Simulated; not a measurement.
**SnPbO₃: energy along a strain**

SnPbO₃, Pm-3m, a = 4.128 Å (as given, not relaxed at this level: -10.3 GPa). The structure is a Materials Project entry; whether it is the stable form wasn't checked. The program: LDA, PAW, 420 eV, Γ-centred 8×8×8 mesh on 5 atoms, Gaussian smearing 0.05 eV; no spin polarisation. Cell vectors (Å): 4.128 0.000 0.000; 0.000 4.128 0.000; 0.000 0.000 4.128. The cell is strained by x per cent times the pattern (1 -1 0 0 0 0) in the order xx yy zz yz xz xy (engineering shears), with fractional coordinates held. y is the free energy over the start, V0 = 14.065 Å³/atom. Symmetry makes y even in x.

| x (%) | y (meV/atom) |
| --- | --- |
| -6.00 | 48.16 |
| -3.00 | 11.57 |
| 0.00 | 0.00 |
| 0.75 | 0.72 |
| 1.50 | 2.87 |
| 2.25 | 6.48 |
| 3.75 | 18.21 |
| 4.50 | 26.46 |
| 5.25 | ? |

Q: Fit y = c2 x² + c4 x⁴ to the other rows, get the stiffness along the pattern, and predict the missing energy.

A: Least squares on the rows shown. y = 1.2677 x² + 0.0019436 x⁴. The clamped-ion stiffness p·C·p = 2 × 12.68 eV × 160.2 / 14.065 Å³ = 289 GPa (second derivative at the start, which stands under stress). At x = 5.25 the fit asked for gives 36.42 meV/atom. The run gave 36.42 meV/atom, the same to the digits shown.

Spin–orbit coupling is left out, which can shift energies with elements as heavy as these.

Symmetry holds off the tilts and polar distortions that many cubic perovskites undergo.

Time and hardware: 9 of the runs behind this (LDA single point; inputs of 5 atoms) took 1.5 to 4.6 s of wall time each (median 4.5 s), on one thread (processor not recorded). The program was a development build.
